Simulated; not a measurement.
This input for MgB2 was spoiled on purpose:

```yaml
crystal:
  lattice:
    - [3.078202203598, 0.0, 0.0]
    - [-1.539101101799, 2.665801306301, 0.0]
    - [0.0, 0.0, 3.5136169794]
  atoms:
    - { symbol: Mg, position: [0.0, 0.0, 0.0] }
    - { symbol: B, position: [0.3333333333333, 0.6666666666667, 0.5] }
    - { symbol: B, position: [0.6666666666667, 0.3333333333333, 0.5] }
basis:
  ecutwfc: 420
  ecutrho_ratio: 4
kpoints:
  mp_grid: { grid: [12, 12, 10] }
hamiltonian:
  xc: pbe
scf:
  occupations: { method: gaussian, width: 0.05 }
  mixing: { algorithm: anderson, beta: 1.5, ndim: 1, preconditioner: none }
  max_iter: 100
output:
  forces: true
  stress: true
```

Launched as:
```sh
dft run input.yaml --threads 4 --pin off --max-ram 7168MiB --backend cpu --events-out ev --progress --plain --runs-dir out
```

What is wrong with it?

Mixing far too strong. Against the sound input: scf.mixing: {"algorithm": "anderson", "beta": 1.5, "ndim": 1, "preconditioner": "none"} (the cap on iterations is only a precaution).

What the program printed:

```
Error: invalid value for `scf.mixing.beta`: must be finite and in (0, 1]; got 1.5
```

The input was refused before any iteration. Cost: 0.02 s on 4 threads of Arm Neoverse V2, with other jobs on the host, peak memory 0.03 GiB. The run before the change (PBE, 420 eV, 12×12×10 mesh) gave:

| run | P (GPa) | gap on the mesh (eV) | cell moment (μB) | largest force component (eV/Å) |
| --- | --- | --- | --- | --- |
| sound | 0.0 | metal | – | 0.000 |

The chain of runs began from a cell as deposited in COD, expanded in volume.
